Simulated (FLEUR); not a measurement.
# CeO2 under changes of volume

One of the cells (13.175 Å³/atom); the others are scaled copies at fixed shape and fractional positions:

```
Ce O
1.0
     0.00000    2.70365    2.70365
     2.70365    0.00000    2.70365
     2.70365    2.70365    0.00000
Ce O
1 2
Direct
  0.00000 0.00000 0.00000
  0.75000 0.75000 0.75000
  0.25000 0.25000 0.25000
```

```yaml
Program: FLEUR MaX-R8.1 (later development tree)
Functional: PBE
Potentials_or_basis: all-electron
Basis: FLAPW
Kmax: 4.59 1/bohr
k_mesh: 9 × 9 × 9
Occupations: fermi-dirac, width 0.05 eV
Spin: collinear spin, ferromagnetic start
Starting_moments: "[1.0, 0.0, 0.0] μB"
```

| volume (Å³/atom) | energy over the lowest point (meV/atom) | gap on the mesh (eV) |
| --- | --- | --- |
| 12.385 | ? | ? |
| 12.648 | 40.39 | 2.20 |
| 12.912 | 19.90 | 2.14 |
| 13.175 | 6.96 | 2.08 |
| 13.439 | 0.48 | 2.02 |
| 13.702 | 0.00 | 1.96 |
| 13.966 | 4.73 | 1.90 |

**Question.** What does the run at 12.385 Å³/atom give?

**Answer.** Energy over the lowest point 68.73 meV/atom; gap on the mesh 2.26 eV.

Worked out: A Birch-Murnaghan fit of order 3 (a polynomial in V^(-2/3)) to the other rows has its minimum at 13.59 Å³/atom with B0 = V·E''(V) = 173 GPa and B' = 4.9. It gives 69.08 meV/atom at 12.385 Å³/atom, against the run's 68.73. A straight line through the other rows of the gap, of slope -3.03 eV per unit of ln V, extrapolates to 2.27 eV, against the run's 2.26.

Energies are extrapolated to zero smearing.

Caveats: the magnetic or orbital state may not be the lowest; spin-orbit coupling is left out, which moves the levels of the heavy elements; an odd mesh through Γ misses points on the zone boundary, where band edges often lie; without U or exact exchange the f levels are misplaced, which can shift volumes.

Time and hardware: 7 timed runs behind this (PBE equation of state; inputs of 3 atoms) took 71 to 87 s of wall time each (median 74 s), on one thread of Intel Xeon 6975P-C (Granite Rapids). Launch command: `inpgen -f crystal.txt -profile fastHighL; fleur_MPI`. The hosts were shared, so the times are rough.
